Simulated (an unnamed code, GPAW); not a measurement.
TlIO3: GLLB-SC, run from Python

These are simulated results from GPAW 26.7.0, not measurements. The cell began as a database structure and was relaxed with r2SCAN+rVV10 in plane waves (unnamed code). It may be hypothetical. All runs are without spin polarisation.

It is trigonal, R3m (No. 160); conventional cell a = 6.258 Å, c = 7.863 Å, 17.78 Å³ an atom. Tl has 12 O at 2.94–3.49 Å; I has 3 O at 1.82 Å; O has 1 I at 1.82 Å and 4 Tl at 2.94–3.49 Å.

GLLB-SC is a model potential. Its fundamental gap is the Kohn-Sham gap plus a derivative discontinuity, which the script evaluates at the band edges among the listed k points. Its total energy isn't variational and serves nothing here.

Input script:

```python
import json
from ase import Atoms
from gpaw import GPAW, PW, FermiDirac

atoms = Atoms(['Tl', 'I', 'O', 'O', 'O'],
              cell=[[3.12908624, 1.80657878, 2.62086628], [-3.12908624, 1.80657878, 2.62086628], [0.0, -3.61315757, 2.62086628]],
              scaled_positions=[[0.004514608, 0.004514608, 0.004514608], [0.501259104, 0.501259104, 0.501259104], [0.907007198, 0.46245955, 0.46245955], [0.46245955, 0.907007198, 0.46245955], [0.46245955, 0.46245955, 0.907007198]],
              pbc=True)
calc = GPAW(mode=PW(400), xc='GLLBSC', kpts={'size': (4, 4, 4), 'gamma': True},
            occupations=FermiDirac(0.02), maxiter=100, legacy_gpaw=True, txt='gpaw.txt')
atoms.calc = calc
res = {'energy': atoms.get_potential_energy(force_consistent=True)}
res['electrons'] = calc.get_number_of_electrons()
res['k'] = calc.get_ibz_k_points().tolist()
res['levels'] = [calc.get_eigenvalues(kpt=i).tolist() for i in range(len(res['k']))]
points = [[0.0, 0.0, 0.0], [0.5, 0.5, 0.5], [0.516572, 0.483428, 0.5], [0.5, -0.483428, 0.483428], [0.5, 0.0, 0.0], [0.491714, -0.491714, 0.0], [0.508286, 0.0, 0.491714], [0.5, 0.0, 0.5]]
bands = calc.fixed_density(kpts=points, symmetry='off', nbands=round(res['electrons']) // 2 + 6, convergence={'bands': -2}, txt='bands.txt')
res['points'] = [bands.get_eigenvalues(kpt=i).tolist() for i in range(len(points))]
homo, lumo = bands.get_homo_lumo()
potential = calc.hamiltonian.xc.response.calculate_discontinuity_potential(homo, lumo)
res['discontinuity'] = bands.hamiltonian.xc.response.calculate_discontinuity(potential)
json.dump(res, open('results.json', 'w'))
print('free energy (eV):', round(res['energy'], 5))
```

Command: `python run.py`.

The log gpaw.txt, trimmed of paths, versions and times, then the last line on the terminal. An iter line gives the energy in eV and the logarithms of the changes of orbitals (plane waves alone) and density (c: converged):

```
___ ___ ___ _ _ _
 |   |   |_  | | | |

 | | | | | . | | | |

 |__ |  _|___|_____|  26.7.0
 |___|_|

Input parameters:
  kpts: {gamma: True,
         size: (4, 4, 4)}
  maxiter: 100
  mode: {ecut: 400.0,
         name: pw}
  occupations: {fixmagmom: False,
                name: fermi-dirac,
                width: 0.02}
  xc: GLLBSC

System changes: positions, numbers, cell, pbc, initial_charges, initial_magmoms

Initialize ...

species:
  Tl:
    name:    Thallium
    Z:       81.0
    valence: 13
    core:    68
    charge:  0.0  # [|e|]
    compensation charges:
      type: gauss
      rc: 0.38  # [Å]
      lmax: 2
    cutoffs:
      filter: 2.11  # [Å]
      core: 2.55  # [Å]
    projectors
    | kind |    occ | energy [eV] | rcut [Å] |

    |------|--------|-------------|----------|

    |   6s |  2.000 |      -9.910 |    1.212 |

    |   6p |  1.000 |      -2.880 |    1.270 |

    |   5d | 10.000 |     -16.502 |    1.191 |

    |    s |        |      17.302 |    1.212 |

    |    p |        |      24.332 |    1.270 |

    |    d |        |      10.709 |    1.191 |

    Using partial waves for Tl as LCAO basis

  I:
    name:    Iodine
    Z:       53.0
    valence: 7
    core:    46
    charge:  0.0  # [|e|]
    compensation charges:
      type: gauss
      rc: 0.37  # [Å]
      lmax: 2
    cutoffs:
      filter: 2.06  # [Å]
      core: 2.96  # [Å]
    projectors
    | kind |    occ | energy [eV] | rcut [Å] |

    |------|--------|-------------|----------|

    |   5s |  2.000 |     -20.049 |    1.164 |

    |   5p |  5.000 |     -10.166 |    1.164 |

    |    s |        |       7.162 |    1.164 |

    |    p |        |      17.045 |    1.164 |

    |    d |        |       0.000 |    1.164 |

    Using partial waves for I as LCAO basis

  O:
    name:    Oxygen
    Z:       8.0
    valence: 6
    core:    2
    charge:  0.0  # [|e|]
    compensation charges:
      type: gauss
      rc: 0.21  # [Å]
      lmax: 2
    cutoffs:
      filter: 1.17  # [Å]
      core: 0.83  # [Å]
    projectors
    | kind |    occ | energy [eV] | rcut [Å] |

    |------|--------|-------------|----------|

    |   2s |  2.000 |     -28.986 |    0.688 |

    |   2p |  4.000 |     -13.358 |    0.598 |

    |    s |        |      -1.774 |    0.688 |

    |    p |        |      13.853 |    0.598 |

    |    d |        |       0.000 |    0.619 |

    Using partial waves for O as LCAO basis

Reference energy: -749461.044315  # eV

Spin-paired calculation

Convergence criteria:
 Maximum [total energy] change in last 3 cyles: 0.0005 eV / valence electron
 Maximum integral of absolute [dens]ity change: 0.0001 electrons / valence electron
 Maximum integral of absolute [eigenst]ate change: 4e-08 eV^2 / valence electron
 Maximum number of scf [iter]ations: 100
 (Square brackets indicate name in SCF output, whereas a 'c' in
 the SCF output indicates the quantity has converged.)

Symmetries present (total): 2

  ( 1  0  0)  ( 0  1  0)
  ( 0  1  0)  ( 1  0  0)
  ( 0  0  1)  ( 0  0  1)

64 k-points: 4 x 4 x 4 Monkhorst-Pack grid + [1/8,1/8,1/8]
24 k-points in the irreducible part of the Brillouin zone
       k-points in crystal coordinates                weights
   0:     0.00000000    0.00000000    0.00000000          1/64
   1:     0.00000000    0.00000000    0.25000000          2/64
   2:     0.00000000    0.00000000    0.50000000          1/64
   3:     0.25000000   -0.25000000    0.00000000          2/64
   4:     0.25000000   -0.25000000    0.25000000          4/64
   5:     0.25000000   -0.25000000    0.50000000          2/64
   6:     0.25000000    0.00000000   -0.25000000          4/64
   7:     0.25000000    0.00000000    0.00000000          4/64
   8:     0.25000000    0.00000000    0.25000000          4/64
   9:     0.25000000    0.00000000    0.50000000          4/64
          ...
  23:     0.50000000    0.50000000    0.50000000          1/64

Wave functions: Plane wave expansion
  Cutoff energy: 400.000 eV
  Number of coefficients (min, max): 1598, 1623
  Pulay-stress correction: 0.000000 eV/Ang^3 (de/decut=0.000000)
  Using FFTW library
  ScaLapack parameters: grid=1x1, blocksize=None
  Wavefunction extrapolation:
    Improved wavefunction reuse through dual PAW basis

Occupation numbers: Fermi-Dirac:
  width: 0.0200  # eV

Eigensolver
   Davidson(niter=2)

Densities:
  Coarse grid: 21*21*21 grid
  Fine grid: 42*42*42 grid
  Total Charge: 0.000000

Density mixing:
  Method: separate
  Backend: msr1
  Linear mixing parameter: 0.05
  old densities: 10
  Width of damping distribution: 1.1
  Damping of long wavelength oscillations: 20

Hamiltonian:
  XC and Coulomb potentials evaluated on a 42*42*42 grid
  Using the GLLBSC Exchange-Correlation functional
  External potential:
    NoExternalPotential

XC parameters: GLLBSC functional being used consists of
  -----------------------------------------------------------------------
  | Weight | Module     | Description                                   |

  -----------------------------------------------------------------------
  |  1.000 | SCREENING  | GGA_X_PBE_SOL with 2 nearest neighbor stencil |

  |  1.000 | RESPONSE   | eps=0.0500 eV                                 |

  |  1.000 | XC         | GGA_C_PBE_SOL with 2 nearest neighbor stencil |

  -----------------------------------------------------------------------

Total number of cores used: 1

Number of atoms: 5
Number of atomic orbitals: 25
Number of bands in calculation: 25
Number of valence electrons: 38
Bands to converge: occupied

... initialized

Initializing position-dependent things.

Density initialized from atomic densities
Creating initial wave functions:
  25 bands from LCAO basis set
Positions:
   0 Tl     0.000000   -0.000000    0.035497    ( 0.0000,  0.0000,  0.0000)
   1 I     -0.000000   -0.000000    3.941199    ( 0.0000,  0.0000,  0.0000)
   2 O      1.391028    0.803110    4.801234    ( 0.0000,  0.0000,  0.0000)
   3 O     -1.391028    0.803110    4.801234    ( 0.0000,  0.0000,  0.0000)
   4 O      0.000000   -1.606221    4.801234    ( 0.0000,  0.0000,  0.0000)

Unit cell:
           periodic     x           y           z      points  spacing
  1. axis:    yes    3.129086    1.806579    2.620866    21     0.2125
  2. axis:    yes   -3.129086    1.806579    2.620866    21     0.2125
  3. axis:    yes    0.000000   -3.613158    2.620866    21     0.2125

  Lengths:   4.463614   4.463614   4.463614
  Angles:   89.017927  89.017927  89.017927

Effective grid spacing dv^(1/3) = 0.2125

iter:   1   -27.154575
iter:   2   -24.704863   -0.98  -0.84
iter:   3   -17.432278   -0.88  -0.90
iter:   4   -17.094314   -1.69  -1.29
iter:   5   -16.922133   -1.50  -1.43
iter:   6   -16.471423   -2.55  -1.77
iter:   7   -16.361202   -2.74  -2.23
iter:   8   -16.385959   -4.29  -2.39
iter:   9   -16.421318   -3.98  -2.64
iter:  10   -16.415319   -5.62  -3.38
iter:  11   -16.416951c  -6.20  -3.41
iter:  12   -16.415533c  -5.99  -3.82
iter:  13   -16.416169c  -7.39  -4.19c
iter:  14   -16.415787c  -7.99c -4.49c

Converged after 14 iterations.

Energy contributions relative to reference atoms: (reference = -749461.044315)

Kinetic:        +22.651890
Potential:      -10.316758
External:        +0.000000
XC:             -29.544966
Entropy (-ST):   -0.000000
Local:           +0.794047
SIC:             +0.000000
--------------------------
Free energy:    -16.415787
Extrapolated:   -16.415787

GLLBSC response reference energy: 2.31251 eV (from HOMO)

Showing only first 2 kpts
 Kpt  Band  Eigenvalues  Occupancy
  0    17      0.54273    2.00000
  0    18      0.69916    2.00000
  0    19      9.39489    0.00000
  0    20      9.39555    0.00000

  1    17      0.71104    2.00000
  1    18      1.27119    2.00000
  1    19      7.92762    0.00000
  1    20      8.34379    0.00000

Fermi level: 3.22469

Gap: 2.982 eV
Transition (v -> c):
  (s=0, k=23, n=18, [0.50, 0.50, 0.50]) -> (s=0, k=23, n=19, [0.50, 0.50, 0.50])
No difference between direct/indirect transitions

free energy (eV): -16.41579
```

The gap in the log is over the mesh alone; results.json adds the listed points. GLLB-SC gives a gap of 4.03 eV (2.982 eV Kohn-Sham over the listed points plus 1.051 eV discontinuity). On the same cell, plane-wave PBE (unnamed code, 6×6×6 k points and the special points) gives a gap of 2.67 eV and r2SCAN a gap of 2.98 eV; on shared hosts these took about 11 and 29 core-seconds on the 5-atom cell. Spin-orbit coupling, left out in all these runs, can cut or reorder the gap by tenths of an eV, up to about 1 eV with Pb or Bi.

Spin-orbit coupling is left out; in compounds of Pb, Bi, Tl or Hg it can lower a gap by up to about 1 eV, split its edges or invert the bands.
